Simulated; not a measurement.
What a change of settings does to a run on LaP

The cell is COD entry 1538844, as deposited and not checked against the literature; nothing was relaxed. The listed cell was then made from it by scaling, straining or moving an atom.

First run: DFT, PBE, all-electron LAPW, scalar-relativistic.

Command: `dft run input.yaml --threads 1 --pin off --max-ram 2048MiB --backend cpu --events-out ev --progress --plain --runs-dir out` The run took 8.4 s on 1 thread of AMD EPYC 9R45 96-Core Processor (Zen 5), with other jobs on the host, peak memory 0.52 GiB.

```yaml
crystal:
  lattice:
    - [-0.06025, 3.0125, 3.0125]
    - [3.0125, -0.06025, 3.0125]
    - [2.95225, 2.95225, 0.0]
  atoms:
    - { symbol: La, position: [0.0, 0.0, 0.0] }
    - { symbol: P, position: [0.5, 0.5, 0.5] }
kpoints:
  mp_grid: { grid: [10, 10, 10] }
scf:
  occupations: { method: fermi_dirac, width: 0.03 }
hamiltonian:
  xc: pbe
  pseudopotentials: { kind: all_electron, lapw: { basis_error: 0.001 } }
output:
  forces: true
  stress: true
  eigenvalues: true
```

Result: converged; pressure 1.03 GPa; no gap on the k mesh; 7 SCF iterations.

Spin–orbit coupling is left out, though it moves levels of the heavy atoms by tenths of an eV or more.

The input is then changed:

```diff
@@ -8,5 +8,5 @@
     - { symbol: P, position: [0.5, 0.5, 0.5] }
 kpoints:
-  mp_grid: { grid: [10, 10, 10] }
+  mp_grid: { grid: [12, 12, 12] }
 scf:
   occupations: { method: fermi_dirac, width: 0.03 }
@@ -18,3 +18,5 @@
   stress: true
   eigenvalues: true
+basis:
+  xc_grid: 4
```

Q: Predict the outcome of the changed run.

A: It converged; energy at zero smearing -0.3 meV/atom from the first run; pressure 1.02 GPa; no gap on the k mesh; 7 SCF iterations.
